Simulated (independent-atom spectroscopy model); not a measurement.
**Microprobe k-ratios of SrSi₆N₈**

Material: SrSi₆N₈, density 3.502 g/cm³ (from a cell in the Crystallography Open Database). Simulated microprobe data: single-scattering Monte Carlo (8000 tracks, Dirac elastic cross sections, Joy-Luo stopping), k-ratios against notional pure-element standards, absorption on the way out, no fluorescence or Coster-Kronig feeding. H to Be give no line. Absorption of lines under 1 keV comes from tables that are poor there, so their k-ratios are uncertain by tens of per cent; lines near an edge of the matrix are ill-defined too.

Beam 15 keV at normal incidence, take-off angle 40°.

```
 line  mass share (%)  k-ratio  k / mass fraction  escaping fraction  mean depth (nm)
Sr Lα            23.8    0.209               0.88               0.86              510
Si Kα            45.8    0.430               0.94               0.85              520
 N Kα            30.4   0.0677               0.22               0.11              570
```

Run: 0.74 s of CPU time on 1 thread of Intel(R) Xeon(R) Processor @ 2.60GHz (shared host), peak memory 0.87 GiB. The time includes the standards where they had not yet been cached.
